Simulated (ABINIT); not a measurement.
Input of an ABINIT 10.8.3 (patched build) run:

Contents of run.abi:

```
pp_dirpath "./"
pseudos "Sn.upf, S.upf"

acell 3.639 3.639 5.868 Angstrom
rprim
     1.0000000000     0.0000000000     0.0000000000
    -0.5000000000     0.8660254038     0.0000000000
     0.0000000000     0.0000000000     1.0000000000
ntypat 2
znucl 50 16
natom 3
typat 1 2 2
chkprim 0
chksymtnons 0
tolsym 1.0e-6
xred
            0.0            0.0            0.0
            2/3            1/3            3/4
            1/3            2/3            1/4

ecut 36.0
ecutsm 0.5

kptopt 1
ngkpt 6 6 4
nshiftk 1
shiftk 0.0 0.0 0.0

ixc 7

nband 17
occopt 3
tsmear 0.00183747

nstep 80
tolvrs 1.0e-12

iomode 3
prteig 0
prtebands 0
prtwf 0
prtden 0

ionmov 2
optcell 2
ntime 50
tolmxf 2.0e-5
dilatmx 1.08
```

Potentials or basis: PseudoDojo NC SR LDA v0.4.1 standard.

The run is started by

```console
$ abinit run.abi > log 2>&1
```

**Question.** Estimate the relaxed cell.

**Answer.** a = 3.637 Å, b = 3.637 Å, c = 5.685 Å, α = 90.00°, β = 90.00°, γ = 120.00°.

**Question.** Estimate the band gap on the k mesh.

**Answer.** 1.10 eV, indirect (least direct gap 1.51 eV).

**Question.** Predict the space group after relaxing (to 0.05 Å).

**Answer.** P-3m1 (No. 164).

**Question.** Predict the relaxed volume.

**Answer.** 21.71 Å³/atom.

Final structure:
```
Sn S
1.0
     3.63718    0.00000    0.00000
    -1.81859    3.14989    0.00000
     0.00000    0.00000    5.68539
Sn S
1 2
Cartesian
  0.0000 0.0000 0.0000
  1.8186 1.0500 4.2191
  0.0000 2.0999 1.4663
```

Caveat: spin-orbit coupling is left out, which moves the levels of the heavy elements. A k mesh can miss the band edges.

Cost: the LDA cell relaxation behind this (3 atoms in its input) needed 19 min (wall time) on one thread of Arm Neoverse V1. The host was shared with other jobs.
